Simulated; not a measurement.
## TiPd2 under changes of volume

One of the cells (15.687 Å³/atom); the others are scaled copies at fixed shape and fractional positions:

```
CELL_PARAMETERS angstrom
-1.63740 1.63740 4.38823
1.63740 -1.63740 4.38823
1.63740 1.63740 -4.38823
ATOMIC_POSITIONS crystal
Pd 0.34314 0.34314 0.00000
Pd 0.65687 0.65687 0.00000
Ti 0.00000 0.00000 0.00000
```

The cell comes from a database or a generator and needn't be the stable form of this composition.

```yaml
Program: an electronic-structure code
Functional: PBE
Potentials_or_basis: built-in PAW
Cutoff: "420 eV (not typed: the program's choice for these potentials)"
k_mesh: 11 × 11 × 11
Occupations: fermi-dirac, width 0.05 eV
Spin: no spin polarisation
```

```csv
volume (Å³/atom),energy over the lowest point (meV/atom),pressure (GPa),largest force (eV/Å)
14.746,25.42,10.4,0.147
15.059,9.39,6.1,0.084
15.373,1.21,2.4,0.024
15.687,0.00,-1.0,0.032
16.001,5.00,-4.0,0.085
16.314,15.51,-6.6,0.135
16.628,?,?,?
```

Q: What does the run at 16.628 Å³/atom give?

A: Energy over the lowest point 30.92 meV/atom; pressure -9.0 GPa; largest force 0.182 eV/Å.

Worked out: A Birch-Murnaghan fit of order 3 (a polynomial in V^(-2/3)) to the other rows has its minimum at 15.59 Å³/atom with B0 = V·E''(V) = 163 GPa and B' = 4.9 at fixed shape and positions, which overstates the stiffness. It gives 30.94 meV/atom at 16.628 Å³/atom, against the run's 30.92, and -dE/dV = -9.0 GPa, against -9.0.

Energies are extrapolated to zero smearing.

Run times: 7 timed runs behind this (PBE single point; inputs of 3 atoms) needed 4.1 to 8.2 s of wall time each (median 5 s), on 2 threads of Intel Xeon at 2.7 GHz. Launch command: `dft run input.yaml --threads 2 --pin off --max-ram 5120MiB --backend cpu --events-out ev --progress --plain --runs-dir out`. The hosts were shared, and the program was a development build.
